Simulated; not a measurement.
Vibrations of TlBr (Fm-3m) by finite displacements

```
CELL_PARAMETERS angstrom
0.00000 3.27994 3.27994
3.27994 0.00000 3.27994
3.27994 3.27994 0.00000
ATOMIC_POSITIONS crystal
Tl 0.00000 0.00000 0.00000
Br 0.50000 0.50000 0.50000
```

Level of theory, where no other is named: PBEsol, all-electron LAPW, scalar-relativistic. k mesh 6×6×6, fixed occupations, basis error target 1 meV/atom. The cell was relaxed by PAW under this functional, which moved its volume by -5 % from the database entry's. This phase needn't be the one found at ambient conditions.

Atoms are displaced by 0.01 Å in the smallest supercells that hold the wave vectors of a 2×2×2 mesh. Negative values stand for unstable modes. The zone centre has no LO-TO term.

Question: What are the phonon energies at the solved wave vectors, in cm⁻¹?

Answer: 

```csv
q,point,modes (cm⁻¹)
0.000 0.000 0.000,Gamma,58.3 (×3)
0.500 0.000 0.000,L,"34.4 (×2), 63.7, 77.2 (×2), 97.8"
0.500 0.500 0.000,X,"16.8 (×2), 26.4, 53.5, 57.0 (×2)"
```

Question: Is the structure dynamically stable at these wave vectors?

Answer: Yes, no mode is unstable there, though one zone-boundary mode is very soft; wave vectors off this mesh aren't tested.

Question: How do the optical zone-centre modes decompose, and which are active?

Answer: Point group m-3m: Γ_opt = T1u.

```csv
label,cm⁻¹,activity,mostly
T1u,58.3,IR,Br (72 %)
```

Question: How well do frozen-core PAW files reproduce these all-electron values?

Answer: With a cutoff of 420 eV and displacements of 0.0025 Å, the r.m.s. difference over the modes is 0.0 cm⁻¹; the largest difference is 53.5 (PAW) against 53.5 cm⁻¹ (LAPW).

Question: The cell is scaled evenly to 68.454 and 72.688 Å³ (from 70.571), with free atoms relaxed and the shape held. What are the mode Grüneisen parameters γ = −d ln ω/d ln V?

Answer: For the highest mode, 102.2 cm⁻¹ in the small cell and 93.7 in the large one give γ ≈ 1.45. From the change of the dynamical matrix on each mode:

| point | cm⁻¹ | γ |
| --- | --- | --- |
| Gamma | 58.3 | 3.88 |
| L | 34.4 | 3.21 |
| L | 63.7 | 1.39 |
| L | 77.2 | 2.42 |
| L | 97.8 | 1.46 |
| X | 16.8 | -6.06 |
| X | 26.4 | -6.13 |
| X | 53.5 | 5.25 |
| X | 57.0 | 4.43 |

Weighted by the modes' heat capacities at 300 K, the mean on this mesh is 1.23; it moves with the q mesh, and a coarse one overweights the zone boundary. Rows under −0.05 (2 here) are modes that soften under compression and pull towards negative thermal expansion.

Question: Linear response on PAW files adds the field. What are the dielectric tensor, the Born charges and the LO shift?

Answer: ε∞ = (5.37, 5.37, 5.37) along x, y, z with local fields. Born charges (xx, yy, zz): Tl1 (1.93, 1.93, 1.93); Br2 (-1.93, -1.93, -1.93). The highest zone-centre mode lies at 58.3 cm⁻¹ without the macroscopic field and at 108.9 cm⁻¹ with it, for q along x. Lyddane-Sachs-Teller then gives ε₀ = ε∞ (ω_LO/ω_TO)² = 18.73. With the ions free to follow the field, the program's ε₀ is (18.73, 18.73, 18.73).

Known limits: no spin-orbit coupling on heavy atoms; a very soft zone-boundary mode, near an instability or sensitive to the mesh; the frozen-core PAW files of the compared runs were fitted under PBE, their cores solved anew for this functional; field response not resolved by the mesh; semilocal gaps are low, and ε∞ tends to come out large.

Time and hardware: 3 of the runs behind this (PBEsol phonon) needed 14 s to 1.8 min of wall time each, on one thread of AMD EPYC 9R45 (Zen 5). Launch command: `dft run input.yaml --threads 1 --pin off --max-ram 3072MiB --backend cpu --events-out ev --progress --plain --runs-dir out`. The hosts were shared, and the program was a development build.
